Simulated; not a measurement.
**Cs$_{2}$Se$_{3}$: pressure and gap against volume**

A database entry relaxed whole under r2SCAN (Cmc2_1):

```
Cs Se
1.0
     4.02696   -5.80024    0.00000
     4.02696    5.80024    0.00000
     0.00000    0.00000    8.36725
Cs Se
4 6
Direct
  0.42107 0.57893 0.67900
  0.57893 0.42107 0.17900
  0.90187 0.09813 0.95716
  0.09813 0.90187 0.45716
  0.20868 0.79132 0.99549
  0.79132 0.20868 0.49549
  0.39838 0.07015 0.83367
  0.60162 0.92985 0.33367
  0.92985 0.60162 0.83367
  0.07015 0.39838 0.33367
```

The cell was scaled uniformly, its shape held, and the atoms relaxed at each volume with plane-wave PAW DFT (r2SCAN, 500 eV, 4×4×4 Γ-centred mesh, fermi-dirac occupations of width 0.020 eV; no spin, no spin-orbit coupling). One row is withheld.

```csv
volume (Å³/atom),energy over the lowest (meV/atom),pressure (GPa),gap over mesh and path (eV)
36.742,6.2,0.90,1.03
37.524,?,?,?
38.306,0.7,0.27,1.06
39.087,0.0,0.01,1.06
39.869,0.5,-0.22,1.07
40.651,2.1,-0.42,1.08
41.433,4.5,-0.59,1.09
```

Q: Fit the pressures of the other rows to the third-order Birch-Murnaghan form.

A: With f = [(V₀/V)^(2/3) − 1]/2 and P = 3B₀f(1 + 2f)^(5/2)[1 + 3(B₀′ − 4)f/2], least squares gives V₀ = 39.12 Å³ an atom, B₀ = 12.1 GPa and B₀′ = 5.5; the rows miss the fit by less than 0.01 GPa. The slope of the energies differs from these pressures by less than 0.05 GPa.

Q: How does the gap move with volume?

A: A parabola in ln(V/V₀) through the other rows has the slope dE_g/d ln V = +0.5 eV at V₀, so by B₀ the gap moves by -39 meV a GPa at this fixed shape: it narrows under pressure.

Q: What does the withheld row hold?

A: The fit gives 0.57 GPa at 37.524 Å³; the run gave 0.57 GPa and 2.7 meV an atom. Its gap is 1.04 eV, against 1.04 eV from the parabola.

Caveats: the shape of the cell was held, so B₀ is an upper bound where the axes differ in stiffness; 0 K, fixed nuclei; the symmetry was kept, and this need not be the phase that is stable at 0 K; one mesh for all volumes; r2SCAN gaps lie as a rule under measured ones; the slope of the gap can be off by tens of per cent, more where shallow d levels or spin-orbit coupling act on the edges; no spin-orbit coupling, which narrows gaps of heavier elements; pressure is positive in compression.

Time and hardware: 8 timed runs behind this (inputs of 10 atoms) took 2 to 4.2 min of wall time each (median 3.9 min), on 4 threads of Intel Xeon Platinum 8259CL (Skylake/Cascade Lake). Launch command: `dft run input.yaml --threads 4 --pin off --max-ram 10240MiB --backend cpu --events-out ev --progress --plain --runs-dir out`. The hosts were shared, and the program was a development build.
